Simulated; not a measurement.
## From barrier to diffusion: Na in Si

Method: DFT PBEsol, scalar-relativistic, plane waves, PAW. Settings: 420 eV cutoff, 2×2×2 k-mesh, shifted by half a step, Gaussian smearing of 0.02 eV, no spin polarisation.

Host crystal, relaxed:

```cif
data_structure
_symmetry_space_group_name_H-M 'P 1'
_symmetry_Int_Tables_number 1
_cell_length_a 3.8423
_cell_length_b 3.8423
_cell_length_c 3.8423
_cell_angle_alpha 60.000
_cell_angle_beta 60.000
_cell_angle_gamma 60.000
_cell_volume 40.11
loop_
_atom_site_label
_atom_site_type_symbol
_atom_site_fract_x
_atom_site_fract_y
_atom_site_fract_z
_atom_site_occupancy
Si1 Si 0.75000 0.75000 0.75000 1
Si2 Si 0.50000 0.50000 0.50000 1
```

In a supercell of 32 host sites with charge +1, interstitial Na hops to an equivalent place, moving 2.35 Å. Climbing-image nudged elastic band at fixed cell; the order of the saddle wasn't checked, and the small cell leaves errors of about a tenth of an eV. 

```csv
image,path (Å),E − E(0) (eV)
0,0.00,0.000
1,0.42,0.294
2,0.85,0.906
3,1.27,1.209
4,1.69,0.906
5,2.11,0.294
6,2.54,0.000
```

Q: What are the barriers forward and back, and what attempt frequency does the shape suggest?

A: Forward 1.21 eV, back 1.21 eV, the ends being level. For a sinusoidal profile E_b sin²(πx/l), with the Na atom alone moving, ν = (1/l)√(E_b/2m) = 6.8×10¹² s⁻¹, within an order of magnitude of the customary 10¹³ s⁻¹; a true prefactor needs the vibrations at the minimum and at the saddle.

Q: With ν = 10¹³ s⁻¹, give the forward jump rate along this one path, the wait 1/k for that jump, the diffusivity D ≈ l²k and the distance √(Dt) covered in an hour at 300, 600 and 1000 K, taking the host as solid throughout.

A: k = ν exp(−E_b/k_BT):
```
T (K) k (1/s) wait (s) D (cm²/s)  √(Dt) in 1 h (nm)
  300  5.0×10⁻⁸   2.0×10⁷  2.7×10⁻²³           3.1×10⁻³
  600       704  1.4×10⁻³  3.9×10⁻¹³                374
 1000   8.1×10⁶  1.2×10⁻⁷   4.5×10⁻⁹            4.0×10⁴
```

D = l²k holds for six equivalent jumps in three dimensions (z l²k/6) and is a scale otherwise. Long-range transport needs a connected net of such jumps, and traps slow it. D is that of an interstitial already there. An error of 0.1 eV in the barrier changes k by a factor of 48 at 300 K and 3.2 at 1000 K.

Cost: 1 run of about 11 core-minutes, on Intel Xeon Platinum 8259CL (Skylake/Cascade Lake) (shared hosts).